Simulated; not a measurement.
Input and command of a calculation (plane waves; scalar-relativistic PAW potentials unless the input names others):

```yaml
crystal:
  lattice:
    - [6.0094357682, -3.4514588796, 0.0216345849]
    - [6.0094357682, 3.4514588796, 0.0216345849]
    - [-4.1166268563, 0.0, 5.7015362041]
  atoms:
    - { symbol: Ga, position: [0.3407956011, 0.3407956011, 0.766539893] }
    - { symbol: Ga, position: [0.6592043989, 0.6592043989, 0.233460107] }
    - { symbol: Cl, position: [0.2614064029, 0.7385935971, 0.0] }
    - { symbol: Cl, position: [0.7385935971, 0.2614064029, 0.0] }
    - { symbol: Cl, position: [0.3095621765, 0.3095621765, 0.4340286214] }
    - { symbol: Cl, position: [0.6904378235, 0.6904378235, 0.5659713786] }
    - { symbol: Cl, position: [0.1759192743, 0.1759192743, 0.7988979129] }
    - { symbol: Cl, position: [0.8240807257, 0.8240807257, 0.2011020871] }
basis:
  ecutwfc: 420
kpoints:
  mp_grid: { grid: [4, 4, 4] }
hamiltonian:
  xc: pbe
  dispersion: d3bj
scf:
  occupations: { method: gaussian, width: 0.02 }
  mixing: { algorithm: anderson, beta: 1.5, ndim: 1, preconditioner: none }
  max_iter: 80
output:
  forces: true
  eigenvalues: true
  stress: true
```

```bash
dft run input.yaml --threads 2 --pin off --max-ram 5120MiB --backend cpu --events-out ev --progress --plain --runs-dir out
```

**Question.** What is wrong with this input?

**Answer.** The program refuses it, because of mixing far too strong (scf.mixing: not typed → {"algorithm": "anderson", "beta": 1.5, "ndim": 1, "preconditioner": "none"}). Without that key it is accepted.

Abridged log:
```
Error: invalid value for `scf.mixing.beta`: must be finite and in (0, 1]; got 1.5
```